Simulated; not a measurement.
## Na2Te: the effect of functional

The system is Na2Te.

```xyz
3
Lattice="0.0000 3.6325 3.6325 3.6325 0.0000 3.6325 3.6325 3.6325 0.0000" Properties=species:S:1:pos:R:3 pbc="T T T"
Te    0.0000    0.0000    0.0000
Na    5.4487    5.4487    5.4487
Na    1.8162    1.8162    1.8162
```

The cell isn't the ideal one: volume scaled by 0.98.

Alike in all runs:

* Program: an electronic-structure code
* Task: single point
* Potentials or basis: built-in PAW
* k mesh: 6 × 6 × 6
* Occupations: fermi-dirac, width 0.05 eV
* Spin: no spin polarisation

Question: One run gave: gap on the mesh 1.89 eV; pressure -1.3 GPa. Which functional did it use?
A. LDA
B. PBEsol
C. r2SCAN

Answer: A.

```csv
functional,cutoff,gap on the mesh (eV),pressure (GPa)
LDA,420 eV (not typed: the program's choice for these potentials),1.89,-1.3
PBEsol,420 eV (not typed: the program's choice for these potentials),2.00,-0.1
r2SCAN,500 eV (not typed: the program's choice for these potentials),2.68,0.1
```

Caveats: spin-orbit coupling is left out, which moves the levels of the heavy elements; the PAW data sets come from PBE, with cores solved anew for the run's functional, which leaves a small shift of forces and pressure.

Wall times with 3 atoms in the input: LDA single point, 1 s; PBEsol single point, 1.1 s; r2SCAN single point, 3.8 s. They ran on 2 threads of Arm Neoverse V1. Each time covers all that its run computed. The hosts were shared, so the times are rough. The program was a development build.
